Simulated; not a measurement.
Runs of the program on YbSe. It takes space group Fm-3m (No. 225, cubic). Conventional cell: a = 5.867 Å, b = 5.867 Å, c = 5.867 Å, α = 90.00°, β = 90.00°, γ = 90.00°. Around Yb (site symmetry m-3m) lie 6 Se at 2.93 Å. Se (site symmetry m-3m) is surrounded by 6 Yb at 2.93 Å.

```csv
task,level,potentials or basis,U,cutoff (eV),basis error allowed,gap on the mesh (eV),pressure (GPa),moment (μB)
band structure,PBEsol,all-electron PAW datasets made for the crystal,-,280,-,-,-3.5,0.00
band structure,PBEsol,"all-electron LAPW, non-relativistic",-,220,0.001 eV/atom,(b),4.6,0.00
density of states,PBEsol+U,"all-electron LAPW, scalar-relativistic",Yb f U = 8 eV,248,0.001 eV/atom,1.17,(a),0.00
density of states,PBEsol+U,"all-electron LAPW, scalar-relativistic",Yb f U = 4 eV,248,0.001 eV/atom,0.37,-1.1,0.00
density of states,PBEsol+U,"all-electron LAPW, scalar-relativistic",Yb f U = 2 eV,248,0.001 eV/atom,none,-2.2,0.00
band structure,PBEsol,"all-electron LAPW, scalar-relativistic",-,248,0.001 eV/atom,-,-3.5,0.00
density of states,PBEsol+U,"all-electron LAPW, scalar-relativistic",Yb f U = 6 eV,248,0.001 eV/atom,0.85,(c),0.00
band structure,PBEsol,"all-electron LAPW, inner shells corrected to Dirac's equation",-,248,0.001 eV/atom,-,-3.5,0.00
```

Alike in all rows: spin collinear, ferromagnetic start; cell as given; k mesh 8 × 8 × 8; smearing fermi-dirac 0.05 eV.

Estimate the missing entries.

(a) -0.1; (b) 1.02; (c) -0.5.

Caveats: an open f shell can end in a state above the lowest; spin-orbit coupling is left out, which moves the levels of the heavy elements; without U or exact exchange the f levels are misplaced, which can close gaps and shift moments and volumes (some runs); the magnetic state may not be the lowest (some runs); U is the effective U less J, on atomic orbitals that reach past the spheres (some runs); relativity is left out, which matters for the heavier elements (some runs).

A k mesh can miss the band edges, and the runs leave out spin-orbit coupling on Se, Yb.

A gap of «none» marks a metal or a gap under the smearing width.

Not every run made on this cell is shown here.

Cost: 8 timed runs behind this (inputs of 2 atoms) needed 26 s to 3 min of wall time each (median 84 s), on 2 threads of various AMD EPYC, Arm Neoverse and Intel Xeon processors. Launch command: `dft run input.yaml --threads 2 --pin off --max-ram 6144MiB --backend cpu --events-out ev --progress --plain --runs-dir out`. The hosts were shared with other jobs. The program was a development build.
